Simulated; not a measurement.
Level of theory: DFT PBE, scalar-relativistic, plane waves, PAW. Settings: cutoff 420 eV, Γ-centred meshes no coarser than 0.19 Å⁻¹ for metals and 0.3 Å⁻¹ for insulators (2π included), Gaussian smearing.

These are static lattice energies at zero pressure. The comparison covers the computed candidates alone. For metals, differences of a few meV/atom aren't resolved. No run is spin-polarised.

3 distinct structures were compared, and 2 of them are shown here.

(1) Order these relaxed structures of Sn3Pd by energy, lowest first, with the energy over the lowest of them.
A.

```cif
data_structure
_symmetry_space_group_name_H-M 'Cmce'
_symmetry_Int_Tables_number 64
_cell_length_a 17.5769
_cell_length_b 6.5460
_cell_length_c 6.5916
_cell_angle_alpha 90.000
_cell_angle_beta 90.000
_cell_angle_gamma 90.000
_cell_volume 758.41
loop_
_atom_site_label
_atom_site_type_symbol
_atom_site_symmetry_multiplicity
_atom_site_Wyckoff_symbol
_atom_site_fract_x
_atom_site_fract_y
_atom_site_fract_z
_atom_site_occupancy
Sn1 Sn 8 f 0.00000 0.16046 0.33829 1
Sn2 Sn 16 g 0.16792 0.32825 0.17155 1
Pd1 Pd 8 d 0.08466 0.00000 0.00000 1
```

B.

```cif
data_structure
_symmetry_space_group_name_H-M 'Pm-3m'
_symmetry_Int_Tables_number 221
_cell_length_a 4.5530
_cell_length_b 4.5530
_cell_length_c 4.5530
_cell_angle_alpha 90.000
_cell_angle_beta 90.000
_cell_angle_gamma 90.000
_cell_volume 94.38
loop_
_atom_site_label
_atom_site_type_symbol
_atom_site_symmetry_multiplicity
_atom_site_Wyckoff_symbol
_atom_site_fract_x
_atom_site_fract_y
_atom_site_fract_z
_atom_site_occupancy
Sn1 Sn 3 c 0.00000 0.50000 0.50000 1
Pd1 Pd 1 a 0.00000 0.00000 0.00000 1
```

Results:

(1) A (0 meV/atom), B (253 meV/atom).

Timing: 5 of the runs behind this (PBE cell relaxation) took 4.3 s to 4.1 min of wall time each (median 54 s), on 1 to 4 threads of Arm Neoverse V1 or Intel Xeon Platinum 8488C (Sapphire Rapids). Launch command of the longest: `dft run input.yaml --threads 4 --pin off --max-ram 10240MiB --backend cpu --events-out ev --progress --plain --runs-dir out`. The hosts were shared with other jobs. The program was a development build.
